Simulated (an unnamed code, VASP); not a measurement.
# Two plane-wave programs on TePt

```
CELL_PARAMETERS angstrom
1.99469 1.15163 6.70515
-1.99469 1.15163 6.70515
0.00000 -2.30327 6.70515
ATOMIC_POSITIONS crystal
Pt 0.12967 0.12967 0.12967
Pt 0.87033 0.87033 0.87033
Te 0.40200 0.40200 0.40200
Te 0.59800 0.59800 0.59800
```

Change from the starting cell: volume scaled by 1.02.

Alike in both runs: task single point; functional PBE; k mesh 8 × 8 × 8; occupations fermi-dirac, width 0.05 eV; no spin polarisation.

|  | VASP | unnamed code |
| --- | --- | --- |
| version | VASP 6.6.1 | unnamed code |
| potentials or method | VASP PAW PBE potentials, release 64 (Pt, Te) | unnamed-code PAW |
| plane-wave cutoff (eV) | 520 | 420 |
| valence electrons in the cell | 32 | 68 |

```tsv
	VASP	unnamed code	unnamed code less VASP
gap on the k mesh at the Fermi level (eV)	none	none	-
pressure (GPa)	2.1	2.4	+0.29
largest component of the traceless stress (GPa)	0.26	0.31	+0.056
rms of the force components (eV/Å)	0.064	0.074	+0.0097
```

Atom by atom the forces differ by 0.010 eV/Å (rms over components). A gap of «none» marks a metal or a gap that the smearing closes. With one functional, cell and mesh, what is left measures potentials, basis and numerics. The two sets of potentials don't hold the same shells in valence.

Spin-orbit coupling is left out, which matters for the levels of Pt, Te.

Cost of the runs:

- unnamed code: 13 s of wall time on 1 thread of an Intel Xeon at 2.3 GHz, started by `dft run input.yaml --threads 1 --pin off --max-ram 3584MiB --backend cpu --events-out ev --progress --plain --runs-dir out`.

Each run was timed once on a shared host, so it is rough. A run may also have computed things that aren't shown. The unnamed code was a development build.
